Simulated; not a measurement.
Crystal: RbScS2.

```
Rb Sc S
1.0
     1.91495    1.10560    7.55200
    -1.91495    1.10560    7.55200
     0.00000   -2.21119    7.55200
Rb Sc S
1 1 2
Cartesian
  0.0000 0.0000 0.0000
  0.0000 0.0000 11.3280
  0.0000 0.0000 17.4879
  0.0000 0.0000 5.1681
```

- Program: an electronic-structure code
- Task: single point
- Functional: PBE
- Potentials or basis: built-in PAW
- Cutoff: 420 eV (not typed: the program's choice for these potentials)
- k mesh: 8 × 8 × 8
- Occupations: fermi-dirac, width 0.05 eV
- Spin: no spin polarisation

On this cell: pressure 1.4 GPa; largest force 0.023 eV/Å; band gap on the k mesh 1.73 eV, indirect (least direct gap 2.48 eV).

The same run follows on a disturbed copy (atoms moved at random, drawn with an rms of 0.05 Å):

```
Rb Sc S
1.0
     1.91495    1.10560    7.55200
    -1.91495    1.10560    7.55200
     0.00000   -2.21119    7.55200
Rb Sc S
1 1 2
Direct
  0.00999 0.99116 0.00167
  0.50609 0.50496 0.49345
  0.78044 0.77483 0.76054
  0.23180 0.23484 0.22029
```

**Question.** What does the disturbed cell give?

**Answer.** The energy moves by +1.4 meV/atom; pressure 1.3 GPa; largest force 0.245 eV/Å; band gap on the k mesh 1.71 eV, indirect (least direct gap 2.46 eV).

Forces in eV/Å, atoms in the order of the input:
```
Rb  -0.048  0.052  0.017
Sc   0.000  0.021 -0.244
S   -0.019 -0.058  0.183
S    0.067 -0.014  0.044
```

Stress tensor (GPa, compression positive):
```
1.35 0.01 0.11
0.01 1.36 0.05
0.11 0.05 1.09
```

A k mesh can miss the band edges.

Of two timed runs behind this (PBE single point; inputs of 4 atoms), the shorter took 3.4 s of wall time and the longer 21 s, on 2 threads of Intel Xeon at 2.7 GHz. Launch command: `dft run input.yaml --threads 2 --pin off --max-ram 5120MiB --backend cpu --events-out ev --progress --plain --runs-dir out`. The hosts were shared, so the times are rough. The program was a development build.
